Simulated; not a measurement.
A plane-wave DFT run (scalar-relativistic PAW potentials unless the input names others): input and command.

```yaml
crystal:
  lattice:
    - [-1.59608628, 2.27368303, 3.53314149]
    - [1.59608628, -2.27368303, 3.53314149]
    - [1.59608628, 2.27368303, -3.53314149]
  atoms:
    - { symbol: Ni, position: [0.0, 0.0, 0.0] }
    - { symbol: B, position: [0.70380702, 0.5, 0.20380702] }
    - { symbol: B, position: [0.29619298, 0.5, 0.79619298] }
    - { symbol: W, position: [0.70059029, 0.20059029, 0.5] }
    - { symbol: W, position: [0.29940971, 0.79940971, 0.5] }
basis:
  ecutwfc: 420
kpoints:
  mp_grid: { grid: [14, 14, 14], kspacing: 0.3 }
hamiltonian:
  xc: pbe
scf:
  occupations: { method: gaussian, width: 0.1 }
  max_iter: 60
output:
  forces: true
  eigenvalues: true
  stress: true
```

```bash
dft run input.yaml --threads 1 --pin off --max-ram 2560MiB --backend cpu --events-out ev --progress --plain --runs-dir out
```

What will the program do with this input?

The program refuses it, because of a mesh typed together with a spacing (kpoints.mp_grid.kspacing: not typed → 0.3). Without that key it is accepted.

Abridged log:
```
Error: invalid value for `kpoints.mp_grid.kspacing`: mutually exclusive with `grid` — set one or the other
```